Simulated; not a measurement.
What a change of settings does to a run on MnPd

The cell is the one relaxed in the Materials Project (mp-1902), not relaxed further here; entries there can be hypothetical. The listed cell was then made from it by scaling, straining or moving an atom.

First run: DFT, r2SCAN, all-electron LAPW, scalar-relativistic.

Command: `dft run input.yaml --threads 1 --pin off --max-ram 3072MiB --backend cpu --events-out ev --progress --plain --runs-dir out` The run took about 52 s on 1 thread of a shared machine.

```yaml
crystal:
  lattice:
    - [3.0471754126, 0.0, 0.0]
    - [0.0, 3.0471754126, 0.0]
    - [0.0, 0.0, 3.0471754126]
  atoms:
    - { symbol: Mn, position: [0.0, 0.0, 0.0], spin: 4.0 }
    - { symbol: Pd, position: [0.5, 0.5, 0.5] }
magnetization:
  spin_polarized: true
kpoints:
  mp_grid: { grid: [11, 11, 11] }
scf:
  occupations: { method: fermi_dirac, width: 0.05 }
hamiltonian:
  xc: r2scan
  pseudopotentials: { kind: all_electron, lapw: { basis_error: 0.00025 } }
output:
  forces: true
  stress: true
  eigenvalues: true
```

Result: converged; pressure 10.16 GPa; moment 4.53 μB; 16 SCF iterations.

A second input differs as follows:

```diff
@@ -10,7 +10,8 @@
   spin_polarized: true
 kpoints:
-  mp_grid: { grid: [11, 11, 11] }
+  mp_grid: { grid: [1, 1, 1] }
 scf:
   occupations: { method: fermi_dirac, width: 0.05 }
+  max_iter: 60
 hamiltonian:
   xc: r2scan
```

Task: What is wrong with it, and what does the program do?

Result: The fault is one k-point for a small cell. The run converged; energy at zero smearing -3428.4 meV/atom from the first run; pressure -5.50 GPa; moment 5.00 μB; 23 SCF iterations. Such numbers aren't properties of the crystal. The log ends:
```
        0.000000      -5.495402       0.000000
        0.000000       0.000000      -5.495402
  P = ⅓ Tr σ = -5.4954 GPa (-54.954 kbar)
--- Band table (eV) ---
  k-point 0 ↑: bands = ["-307.1501", "-307.1501", "-307.0999", "-307.0999", "-307.0999", "-66.7025", "-64.6715", "-32.2247", "-32.2247", "-32.2247", "-31.6323", "-31.6323", "-31.6323", "11.2057", "13.8062", "13.8062", "16.3571", "16.3571", "16.3571", "17.9509", "17.9509", "19.0872", "19.0872", "19.0872", "28.4166", "28.4166", "28.4166", "35.0679", "35.0679"]
  k-point 0 ↓: bands = ["-306.9640", "-306.9640", "-306.9640", "-306.9450", "-306.9450", "-65.9112", "-58.6664", "-30.8717", "-30.8717", "-30.8717", "-26.2192", "-26.2192", "-26.2192", "11.5405", "15.1518", "15.1518", "17.9538", "17.9538", "17.9538", "21.9541", "21.9541", "23.7231", "23.7231", "23.7231", "29.0121", "29.0121", "29.0121", "36.7620", "36.7620"]
```
